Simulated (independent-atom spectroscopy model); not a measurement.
KZnP: calculated X-ray and electron spectroscopy data

Density 3.062 g/cm³ (from a cell in the Crystallography Open Database); formula mass 135 g/mol; mass fractions K 28.9 %, Zn 48.3 %, P 22.9 %.

**Photoelectron survey.** Peak areas are calculated for a homogeneous solid (computed cross sections, dipole angular factors, TPP-2M paths, tabulated binding energies of the elements, no chemical shifts). The TPP-2M gap parameter is set to 0, which shortens the paths if the solid is an insulator. The tabulated P 2p energy lies about 5 eV above that of elemental phosphorus, near the values of phosphates. At this photon energy non-dipole terms are ignored and TPP-2M is extrapolated. Listed are full shells bound by more than 14 eV, with kinetic energy above 150 eV and area above 1 % of the strongest (a doublet is listed only if both partners pass the cuts on binding and kinetic energy, and then whole if its stronger partner passes 1 %); Auger lines and the 2s levels of N, O and F are left out, and shallow levels are bands in real solids.

Conditions: photon energy 2984.3 eV, 60° between source and analyser.

Peaks as binding energy (eV) (assignment, relative intensity): 16.2 (P 3s, 1.1), 18.3 (K 3p, 2.2), 34.8 (K 3s, 3.2), 88.6 (Zn 3p3/2, 15.4), 91.4 (Zn 3p1/2, 8.1), 135.3 (P 2p3/2, 3.8), 136.2 (P 2p1/2, 1.9), 139.8 (Zn 3s, 13.7), 189.3 (P 2s, 11.8), 294.6 (K 2p3/2, 13.5), 297.3 (K 2p1/2, 7.0), 378.6 (K 2s, 24.2), 1021.8 (Zn 2p3/2, 100.0), 1044.9 (Zn 2p1/2, 52.3), 1196.2 (Zn 2s, 60.8), 2145.5 (P 1s, 77.5).

**X-ray optical constants.** With n = 1 − δ + iβ, δ and β are computed by summing Henke factors over the formula unit; they are rough near edges. The attenuation length counts photoabsorption alone, and no critical angle is given where β exceeds 0.3 δ.

```csv
hν (eV),δ,β,attenuation length (μm),critical angle (°)
277,3.786e-03,2.506e-03,0.142,–
347,3.179e-03,2.272e-03,0.125,–
392.4,2.776e-03,1.630e-03,0.154,–
491,1.988e-03,8.062e-04,0.249,–
524.9,1.766e-03,6.450e-04,0.291,–
1486.7,2.515e-04,6.119e-05,1.08,1.29
1740,1.868e-04,3.531e-05,1.61,1.11
2400,9.981e-05,1.645e-05,2.50,0.810
6580,1.382e-05,6.988e-07,21.5,0.301
```

The total electron density is 0.871 per Å³.

**Core-loss edges.** Simulated for a thin specimen: atoms × partial cross section (first Born approximation, Dirac-Hartree-Slater continuum), single scattering, no white lines or giant resonances. The tabulated P 2p energy lies about 5 eV above that of elemental phosphorus, near the values of phosphates. Listed are K, p, d and f edges from 35 to 3200 eV; where a pair is split by more than 0.35 of the window only the lower edge is given, and overlap of windows is ignored.

Conditions: 300 keV beam, collection semi-angle 50 mrad, window 100 eV.

```
edge (eV)  assignment  relative intensity  cross section (b)
       89     Zn M2,3                35.8              21300
      135      P L2,3               100.0              59600
      295      K L2,3                34.5              20600
     1022     Zn L2,3                 2.6               1570
     2146         P K                0.16               93.8
```

**Photon attenuation.** Calculated by the mixture rule from the Elam, Ravel and Sieber tables (narrow beam).

```csv
hν (keV),μ/ρ (cm²/g),half-value layer (mm),photo (%),coherent (%),incoherent (%)
1.62,2382,0.000951,99.8,0.2,0.0
20,22.33,0.101,97.4,2.1,0.5
30.4,6.937,0.326,94.4,3.6,1.9
40,3.229,0.701,90.7,5.0,4.3
50,1.759,1.29,85.7,6.4,7.9
80,0.5508,4.11,66.1,9.1,24.8
200,0.1447,15.6,15.3,6.4,78.3
300,0.1104,20.5,6.0,3.8,90.1
659,0.07453,30.4,1.1,1.2,97.7
661.7,0.07438,30.4,1.1,1.2,97.7
```
